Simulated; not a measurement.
**Polymorphs of NbSn2**

The calculation used an electronic-structure code, DFT PBE, scalar-relativistic, plane waves, PAW. Settings: cutoff 420 eV, Γ-centred meshes no coarser than 0.19 Å⁻¹ for metals and 0.3 Å⁻¹ for insulators (2π included), Gaussian smearing.

Temperature and zero-point effects are left out. Larger cells and other orderings weren't all tried, so the list isn't exhaustive. The k mesh leaves about 4 meV/atom of noise in metals. No run is spin-polarised.

```
#            started from       space group  atoms  V (Å³/atom)  ΔE (meV/atom)  gap on mesh (eV)
1           database cell     Fddd (No. 70)     12         22.8              0              0.00
2     Cu2Sb type, changed  P4/nmm (No. 129)      6         22.4            184              0.00
3      AlB2 type, changed  P6/mmm (No. 191)      3         22.2            449              0.00
4           fluorite type   Fm-3m (No. 225)      3         25.7            553              0.00
5  cubic Laves (C15) type   Fd-3m (No. 227)      6         23.8           1024              0.00
```

The lowest structure: Space group Fddd (No. 70), orthorhombic, a = 5.716 Å, b = 9.925 Å, c = 19.307 Å. Nb has 2 Nb at 2.86 Å and 8 Sn at 2.89–2.98 Å; Sn on Wyckoff site f (4 atoms of the primitive cell) is coordinated by 4 Nb at 2.89–2.97 Å, 3 Sn at 3.28–3.35 Å and 8 Sn at 3.62–3.68 Å; around Sn on Wyckoff site g (4 atoms of the primitive cell) lie 4 Nb at 2.97–2.98 Å, 3 Sn at 3.20–3.29 Å and 8 Sn at 3.62–3.68 Å. Its energy against the elements is -0.13 eV/atom. Energies over the elements count from the lowest elemental structures computed at the same level, with no empirical corrections.

Space group Fddd:1 (No. 70). a = 5.716 Å, b = 9.925 Å, c = 19.307 Å, α = 90.00°, β = 90.00°, γ = 90.00°
```
atom  site  symmetry       x       y       z
  Nb   16g       ..2  0.7500  0.7500  0.8770
  Sn   16f       .2.  0.7500  0.9187  0.7500
  Sn   16g       ..2  0.2500  0.7500  0.6672
```

The second: Space group P4/nmm (No. 129), tetragonal, a = 3.980 Å, c = 8.482 Å. Nb has 9 Sn at 2.96–3.02 Å; Sn on Wyckoff site a (2 atoms of the primitive cell) has 4 Sn at 2.81 Å and 4 Nb at 2.96 Å; Sn on Wyckoff site c (2 atoms of the primitive cell) is coordinated by 5 Nb at 3.01–3.02 Å and 4 Sn at 3.42 Å (next Sn at 3.83 Å).

Cost: 9 of the runs behind this needed 4.8 s to 5.9 min of wall time each (median 37 s), on 1 to 4 threads of Arm Neoverse V1 (where recorded). Launch command of the longest: `dft run input.yaml --threads 4 --pin off --max-ram 10240MiB --backend cpu --events-out ev --progress --plain --runs-dir out`. Some hosts were shared, and the program was a development build.
